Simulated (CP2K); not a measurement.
Runs of CP2K 2026.2 on CoO. It takes space group Fm-3m (No. 225, cubic). The conventional cell has a = 4.263 Å, b = 4.263 Å, c = 4.263 Å, α = 90.00°, β = 90.00°, γ = 90.00°. Co (site symmetry m-3m) is surrounded by 6 O at 2.13 Å. O (site symmetry m-3m) has 6 Co at 2.13 Å as nearest neighbours. 

| level | potentials or basis | smearing | EPS_DEFAULT | NGRIDS | points a segment of the path (NPOINTS) | bands added on the path | CUTOFF of the grids | pressure (GPa) | moment (μB) |
| --- | --- | --- | --- | --- | --- | --- | --- | --- | --- |
| PBE | POTENTIAL_UZH Co GTH-PBE-q17, O GTH-PBE-q6; TZVP-MOLOPT-PBE-GTH basis | fermi-dirac 0.01 eV | 1.0E-9 | 5 | 8 | 2 | 850 Ry | -0.5 | 3.00 |
| r2SCAN | POTENTIAL_UZH Co GTH-SCAN-q17, O GTH-SCAN-q6; TZVP-MOLOPT-SCAN-GTH basis | fermi-dirac 0.0259 eV | 1.0E-10 | 5 | 10 | 4 | 1250 Ry | -7.2 | 3.00 |
| LDA | GTH_POTENTIALS Co GTH-PADE-q17, O GTH-PADE-q6; TZVP-MOLOPT-PBE-GTH basis | fermi-dirac 0.0259 eV | 1.0E-10 | 4 | 8 | 2 | 850 Ry | (a) | 3.00 |
| PBEsol | POTENTIAL_UZH Co GTH-PBE-q17, O GTH-PBE-q6; TZVP-MOLOPT-PBE-GTH basis | fermi-dirac 0.1 eV | 1.0E-9 | 5 | 10 | 4 | 850 Ry | -8.8 | 2.98 |

Alike in all rows: task band structure; spin collinear, ferromagnetic start; cell as given; k mesh 11 × 11 × 11.

Problem. Estimate the missing entries.

Solution. (a) -19.0.

Caveats: the basis of atomic orbitals isn't converged, which shifts pressures, moduli and gaps; a cell with one magnetic atom can't hold antiferromagnetic order, which such compounds often take; the potentials were made for another functional, which shifts forces and pressure (some runs).

Wall time of the runs with 2 atoms in the input: LDA band structure, 2.6 min; PBEsol band structure, 2.8 min; PBE band structure, 2.8 min; r2SCAN band structure, 3.9 min. They ran on 2 threads of Arm Neoverse V2. Launch command: `OMP_NUM_THREADS=2 cp2k.psmp -i coo_bands.inp -o coo_bands.out`. This isn't a like-for-like benchmark. The hosts were shared, so the times are rough.
